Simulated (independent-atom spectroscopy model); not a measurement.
X-ray fluorescence of CdNi₃N

Material: CdNi₃N, density 8.814 g/cm³ (from a cell in the Crystallography Open Database). Calculated with the Sherman equation for a thick sample under monochromatic light: primary fluorescence only, ideal detector. Only a fixed set of main lines is modelled (Kα, Kβ; from Sc Lℓ, Lη, Lα, Lβ1-4,6,15, Lγ1-3; from Gd Mα and Mβ, which are rough), and Siegbahn partners within 80 eV are merged at their weighted mean. Lines under 1 keV or 0.3 % are left out.

Input settings:

```yaml
task: "xrf"
elements: ["Cd", "Ni", "N"]
counts: [1, 3, 1]
density: 8.814   # g/cm^3
photon_energy: 59.54   # keV
incidence_angle: 90   # deg
take_off_angle: 30   # deg
```

Conditions: 59.54 keV photons, incidence 90°, take-off 30° from the surface.

```tsv
energy (keV)	assignment	relative intensity	depth (μm)
7.472	Ni Kα1,2	4.1	4.1
8.265	Ni Kβ1,3	0.73	5.4
22.984	Cd Kα2	52.1	29
23.174	Cd Kα1	100.0	30
26.083	Cd Kβ1,3	37.0	40
26.644	Cd Kβ2	6.9	43
```

The depth is the 1/e sampling depth of each line in this geometry.

Problem. How do the shares of the listed intensity compare with the atomic fractions?

Solution. Cd: 97.6 % of the intensity, 20.0 % of the atoms; Ni: 2.4 % of the intensity, 60.0 % of the atoms. Excitation, fluorescence yield and absorption in the matrix differ from line to line. No peak is listed for N (not excited, outside the range or under the cut).
